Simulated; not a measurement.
# YSb: the effect of functional

The system is YSb.

```
CELL_PARAMETERS angstrom
0.00000 3.03182 3.03182
3.03182 0.00000 3.03182
3.03182 3.03182 0.00000
ATOMIC_POSITIONS crystal
Sb 0.00000 0.00000 0.00000
Y 0.50000 0.50000 0.50000
```

The cell isn't the ideal one: volume scaled by 0.94.

Alike in all runs:

```yaml
Program: an electronic-structure code
Task: single point
Potentials_or_basis: built-in PAW
k_mesh: 8 × 8 × 8
Occupations: fermi-dirac, width 0.05 eV
Spin: no spin polarisation
```

| functional | cutoff | pressure (GPa) |
| --- | --- | --- |
| LDA | 420 eV (not typed: the program's choice for these potentials) | -0.1 |
| PBEsol | 420 eV (not typed: the program's choice for these potentials) | ? |
| r2SCAN | 500 eV (not typed: the program's choice for these potentials) | 5.2 |

What does the run with functional PBEsol give?

Pressure 1.9 GPa.

Caveats: the PAW data sets come from PBE, with cores solved anew for the run's functional, which leaves a small shift of forces and pressure.

Timing: 3 timed runs behind this (inputs of 2 atoms) needed 0.67 to 3.5 s of wall time each, on 1 to 2 threads of Intel Xeon 6975P-C (Granite Rapids) or Intel Xeon at 2.3 GHz. The hosts were shared, and the program was a development build.
